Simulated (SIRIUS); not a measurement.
Runs of SIRIUS 7.12.0 on Mg2Ge. Symmetry: Fm-3m, No. 225, cubic system. The conventional cell has a = 6.378 Å, b = 6.378 Å, c = 6.378 Å, α = 90.00°, β = 90.00°, γ = 90.00°. Around Ge (site symmetry m-3m) lie 8 Mg at 2.76 Å. Mg (site symmetry -43m) is surrounded by 4 Ge at 2.76 Å. 

| task | level | cell | reference energy of the basis | start of the SCF | gap on the mesh (eV) | V0 of scaled cells (Å³/atom) | B0 (GPa) |
| --- | --- | --- | --- | --- | --- | --- | --- |
| equation of state | PBEsol | as given | - | - | - | 21.46 | 53 |
| equation of state | PBE | as given | - | - | - | 22.05 | (a) |
| single point | PBE | as given | 0.16 Ha | LDA density | (b) | - | - |
| single point | PBE | atoms moved at random | 0.16 Ha | LDA density | 0.26 | - | - |

Alike in all rows: potentials or basis all-electron FP-LAPW, apw+lo standard; no spin polarisation; k mesh 7 × 7 × 7; cutoff (eV) 167; smearing fermi-dirac 0.05 eV.

Task: Fill in the values left out.

Result: (a) 50; (b) 0.28.

Caveats: an odd mesh through Γ misses points on the zone boundary, where band edges often lie (some runs).

A k mesh can miss the band edges, and the runs leave out spin-orbit coupling on Ge.

Wall times with 3 atoms in the input: PBE single point (2 runs), 74 s to 6.6 min each on one thread of Arm Neoverse V1; PBEsol equation of state, 4.9 min on one thread of Intel Xeon 6975P-C (Granite Rapids); PBE equation of state, 8.3 min on one thread of Arm Neoverse V1. This isn't a like-for-like benchmark. The hosts were shared with other jobs.
